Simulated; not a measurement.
## How well defined is a computed U? BaThF6 by linear response

```cif
data_structure
_symmetry_space_group_name_H-M 'P 1'
_symmetry_Int_Tables_number 1
_cell_length_a 4.2718
_cell_length_b 4.2718
_cell_length_c 7.8527
_cell_angle_alpha 90.000
_cell_angle_beta 90.000
_cell_angle_gamma 120.000
_cell_volume 124.10
loop_
_atom_site_label
_atom_site_type_symbol
_atom_site_fract_x
_atom_site_fract_y
_atom_site_fract_z
_atom_site_occupancy
Ba1 Ba 0.66667 0.33333 0.00000 1
F1 F 0.00000 0.00000 0.00000 1
F2 F 0.00000 0.00000 0.50000 1
F3 F 0.66667 0.33333 0.35249 1
F4 F 0.33333 0.66667 0.21976 1
F5 F 0.33333 0.66667 0.78024 1
F6 F 0.66667 0.33333 0.64751 1
Th1 Th 0.33333 0.66667 0.50000 1
```

Plane waves and PAW, scalar-relativistic (no spin–orbit coupling), 6×6×4 k-mesh, space group P-6m2; spin: none. U acts on the Th 5f shell and is computed by perturbation theory on the q mesh given, once or until it repeats.

What U results, and how much does the protocol matter?


```csv
functional,mode,start,q mesh,projectors,cutoff (eV),U (eV),occupation in the last response cycle,gap with U
PBE,one shot,U = 0,2×2×1,all electron orthogonalised atomic,420,Th 5f: 3.14,0.63,6.08 eV
PBE,self-consistent,U = 0,2×2×1,all electron orthogonalised atomic,420,Th 5f: 2.90,0.51,6.00 eV
PBE,one shot,U = 0,3×3×2,all electron orthogonalised atomic,420,Th 5f: 3.14,0.63,6.07 eV
PBEsol,self-consistent,U = 0,2×2×1,all electron orthogonalised atomic,420,Th 5f: 2.87,0.52,6.00 eV
PBE,one shot,U = 0,2×2×1,orthogonalised atomic,420,Th 5f: 2.93,0.68,5.99 eV
```

U is the difference of the inverse responses of the shell's occupation to a shift of its level, χ0⁻¹ − χ⁻¹. For the run that gives 2.93 eV: 1/(-0.1516) − 1/(-0.105) = -6.60 + 9.52 = 2.92 eV (rounding, and the run's inverting the responses of all sites together, shift the last digit). χ0 is the response at fixed potentials; the self-consistent χ is smaller in size, because the electrons' repulsion opposes the change. With all else alike, changing the q mesh from 2×2×1 to 3×3×2 leaves U the same to 0.01 eV; changing the projectors from all electron orthogonalised atomic to orthogonalised atomic moves U by -0.21 eV; changing the functional from PBE to PBEsol moves U by -0.03 eV; changing the mode from one shot to self-consistent moves U by -0.24 eV.

Caveats: a shell that carries U holds about half an electron or less, so its U is sensitive to the projectors and mainly moves empty levels; the structure was taken from the Materials Project database, whose cells are computed, and wasn't matched to a measured crystal.

The computed U depends more on how the 5f shell is defined and whether the response is iterated than on the functional or the q mesh. The insensitivity to the mesh fits a wide-gap ionic fluoride, where screening is short-ranged. Th(IV) is formally 5f⁰, so the occupation of 0.51 to 0.68 reflects F 2p–Th 5f covalency and projector overlap with fluoride density, not localised f electrons. Iterating to self-consistency probably lowers U because the correction raises the empty 5f levels and weakens this mixing, which alters the response itself. Occupation alone doesn't set U, however: it falls along with U on self-consistency but rises as U falls when the projectors change.

The gap varies much less than U, between 5.99 and 6.08 eV, so the choice of protocol matters little for it. That it shifts at all suggests some 5f character at the conduction edge. This steadiness is no sign of accuracy, since a U on thorium barely corrects the F 2p valence edge, and the true gap is probably larger.

Run times: 5 timed runs behind this (inputs of 8 atoms) took 18 to 62 s of wall time each (median 43 s), on 8 threads of Arm Neoverse V1. Launch command: `dft run input.yaml --threads 8 --pin off --max-ram 12288MiB --backend cpu --events-out ev --progress --plain --runs-dir out`. The hosts were shared, so the times are rough. The program was a development build.
